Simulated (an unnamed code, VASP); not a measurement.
# Hf3B: VASP beside the unnamed code

```
Hf B
1.0
     3.12407    0.00000    0.00000
    -1.56203    2.70552    0.00000
     0.00000    0.00000   24.10158
Hf B
3 1
Direct
  0.66667 0.33333 0.35267
  0.33350 0.66700 0.45114
  0.99707 0.99414 0.56164
  0.66332 0.32664 0.62473
```

Alike in both runs: functional PBEsol; k mesh 9 × 9 × 1; occupations gaussian, width 0.1 eV; no spin polarisation.

The unnamed code relaxed the structure, and its values are those at the end. VASP's run is a single point on that final structure, the one shown.

|  | VASP | unnamed code |
| --- | --- | --- |
| version | VASP 6.6.1 | unnamed code |
| potentials or method | VASP PAW PBE potentials, release 64 (Hf_pv, B) | scalar-relativistic, plane waves, PAW |
| plane-wave cutoff (eV) | 520 | 420 |
| valence electrons in the cell | 33 | 81 |

The unnamed code gave:

```
gap on the k mesh at the Fermi level (eV) : none
rms of the force components (eV/Å)        : 0.002
```

**Question.** Estimate VASP's values.

**Answer.** gap on the k mesh at the Fermi level (eV): none; rms of the force components (eV/Å): 0.021.

A gap of «none» marks a metal or a gap that the smearing closes. The two sets of potentials don't hold the same shells in valence.

Caveats: the PAW data sets were made with another functional, which shifts forces and pressure a little (VASP). Spin-orbit coupling is left out, which matters for the levels of Hf.
